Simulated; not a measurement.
The system is FePt3 (Isoferroplatinum).

```
Pt Fe
1.0
     3.86400    0.00000    0.00000
     0.00000    3.86400    0.00000
     0.00000    0.00000    3.86400
Pt Fe
3 1
Direct
  0.50000 0.50000 0.00000
  0.50000 0.00000 0.50000
  0.00000 0.50000 0.50000
  0.00000 0.00000 0.00000
```

Program: an electronic-structure code. Alike in all runs: potentials or basis built-in PAW; cell as given. Hardware: 2 threads of Intel(R) Xeon(R) Platinum 8488C (Sapphire Rapids) (shared host).

Q: Order these runs on this cell by their wall time, lowest first.
A. task band structure; level r2SCAN; spin non-collinear, ferromagnetic start, SOC; k mesh 5 × 5 × 5; cutoff (eV) 500; smearing fermi-dirac 0.05 eV; points for each segment of the path 14
B. task single point; level PBE; spin collinear, ferromagnetic start; k mesh 7 × 7 × 7; cutoff (eV) 420; smearing gaussian 0.012 eV
C. task band structure; level revPBE; spin collinear, ferromagnetic start; k mesh 7 × 7 × 7; cutoff (eV) 420; smearing fermi-dirac 0.05 eV; points for each segment of the path 14

A: B (5 s), C (12 s), A (100 s).

Caveats: the magnetic or orbital state may not be the lowest (some runs).
